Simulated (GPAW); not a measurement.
HfTe2:

```
Hf Te
1.0
     3.99240    0.00000    0.00000
    -1.99620    3.45752    0.00000
     0.00000    0.00000    7.03236
Hf Te
1 2
Direct
  0.00000 0.00000 0.00000
  0.66667 0.33333 0.75270
  0.33333 0.66667 0.24730
```

The cell is a database's computed one.

```yaml
Program: GPAW 26.7.0
Task: relaxation of cell and atoms
Functional: BLYP
Dispersion: D3(BJ)
Potentials_or_basis: PAW data sets generated in the run's folder for this functional
Cutoff: 600 eV
Basis: pw
k_mesh: 8 × 8 × 4
Occupations: fermi-dirac, width 0.05 eV
Spin: no spin polarisation
```

At the start: pressure -1.3 GPa; volume 32.36 Å³/atom.

How do energy, volume and symmetry change on relaxing?

Over 9 steps the energy falls by 46.1 meV/atom and the volume is 28.74 Å³/atom (-11.2 %); space group P-3m1 (No. 164, to 0.05 Å).

The path:
| step | energy change (eV) | largest force (eV/Å) | pressure (GPa) | volume (Å³) |
| --- | --- | --- | --- | --- |
| 1 | 0.0000 | 0.3490 | -1.33 | 97.07 |
| 2 | -0.0065 | 0.3422 | -1.28 | 96.70 |
| 3 | -0.0952 | 0.0216 | 1.11 | 84.31 |
| 4 | -0.1054 | 0.0613 | 0.34 | 86.99 |
| 5 | -0.1090 | 0.0492 | 0.26 | 87.03 |
| 6 | -0.1360 | 0.1660 | -0.53 | 86.26 |
| 7 | -0.1372 | 0.0920 | -0.45 | 86.62 |
| 8 | -0.1379 | 0.0486 | -0.26 | 86.49 |
| 9 | -0.1384 | 0.0015 | 0.00 | 86.23 |

Final structure:
```xyz
3
Lattice="3.9291 0.0000 0.0000 -1.9646 3.4027 0.0000 0.0000 0.0000 6.4500" Properties=species:S:1:pos:R:3 pbc="T T T"
Hf    0.0000    0.0000    0.0000
Te    1.9646    1.1342    4.6855
Te    0.0000    2.2685    1.7645
```

Caveat: the real-space grid changes only in steps as the cell moves.

The BLYP+D3(BJ) cell relaxation behind this (3 atoms in its input) took 6.5 min on one thread of Arm Neoverse V1. The host was shared with other jobs.
